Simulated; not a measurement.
The system is YN.

```xyz
2
Lattice="0.0000 2.6480 2.6480 2.6480 0.0000 2.6480 2.6480 2.6480 0.0000" Properties=species:S:1:pos:R:3 pbc="T T T"
Y     0.0000    0.0000    0.0000
N     1.3240    1.3240    1.3240
```

The cell comes from a database or a generator and needn't be the stable form of this composition.

Base run:

* Program: an electronic-structure code
* Functional: PBE0
* Potentials or basis: built-in PAW
* Cutoff: 420 eV (not typed: the program's choice for these potentials)
* k mesh: 5 × 5 × 5
* Occupations: fermi-dirac, width 0.05 eV
* Spin: no spin polarisation

Its results: band gap on the k mesh 3.92 eV, indirect (least direct gap 4.27 eV); pressure -2.7 GPa.

Question: After a change of settings the same cell gave: band gap on the k mesh 3.15 eV, indirect (least direct gap 3.48 eV); pressure -5.0 GPa. Which change was it?
A. functional from PBE0 to r2SCANh; cutoff from 420 eV (not typed: the program's choice for these potentials) to 500 eV (not typed: the program's choice for these potentials)
B. functional from PBE0 to r2SCAN0; cutoff from 420 eV (not typed: the program's choice for these potentials) to 500 eV (not typed: the program's choice for these potentials)
C. functional from PBE0 to HSEsol
D. functional from PBE0 to B3LYP

Answer: C.

Caveats: the k mesh misses the band edges, so the gap on the mesh is wider than the one along the path; the PAW data sets come from PBE, with cores solved anew for the run's functional, which leaves a small shift of forces and pressure; the thresholds are loose for stress.

Timing: 11 timed runs behind this (inputs of 2 atoms) needed 25 to 86 s of wall time each (median 29 s), on 2 threads of AMD EPYC 7R13 (Zen 3) or Arm Neoverse V1, plus one NVIDIA H100 GPU for 9 of the runs. Of these: B3LYP band structure, 25 s on one NVIDIA H100 GPU, with 2 threads; PBE0 band structure, 49 s on one NVIDIA H100 GPU, with 2 threads. Each time covers all that its run computed. The hosts were shared, so the times are rough. The program was a development build.
